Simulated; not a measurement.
## SrFe2As2

```xyz
5
Lattice="0.0000 2.7891 6.1482 2.7588 0.0000 6.1482 2.7588 2.7891 0.0000" Properties=species:S:1:pos:R:3 pbc="T T T"
Sr    0.0000    0.0000    0.0000
Fe    4.1381    4.1837    9.2224
Fe    1.3794    1.3946    3.0741
As    2.7588    2.7891    4.4415
As    2.7588    2.7891    7.8550
```

Atom numbers follow the list: Sr1, Fe2, Fe3, As4, As5.

The cell comes from COD entry 9016523, which wasn't checked; take it as a given geometry.

The program flagged that states of this open shell with less symmetry than the crystal's exist; other states may lie lower.

The calculation used DFT, PBE, all-electron LAPW, scalar-relativistic.

The runs use a Γ-centred 8×8×8 k mesh, Fermi–Dirac smearing of 0.03 eV, basis error target 1 meV/atom, spin-polarised from start moments Fe2 3, Fe3 3 μB.

```yaml
Pressure_at_this_cell: -4.66 GPa
Band_gap: "none: bands cross the Fermi level, a metal"
Stress_xx_yy_zz_compression_positive: -4.14, -4.83, -5.02 GPa
Largest_force: 1.145 eV/Å on As4
Moment_of_the_cell: 1.17 μB
Moments_in_the_spheres: Sr1 0.00, Fe2 0.63, As4 -0.04 μB
Density_of_states_at_the_Fermi_level_0.2_eV_bin: 4.98 states/eV per cell
Löwdin_charges_with_0.81_e_of_the_cell_spilling_out_of_the_atomic_basis_so_their_sizes_and_signs_hang_on_that_basis: Sr1 1.58, Fe2 0.40, As4 -0.78 e
Volume_per_atom: 18.92 Å³
```

Cost: the run behind this (5 atoms in its input) took 19 min of wall time on 2 threads (processor not recorded). The program was a development build.
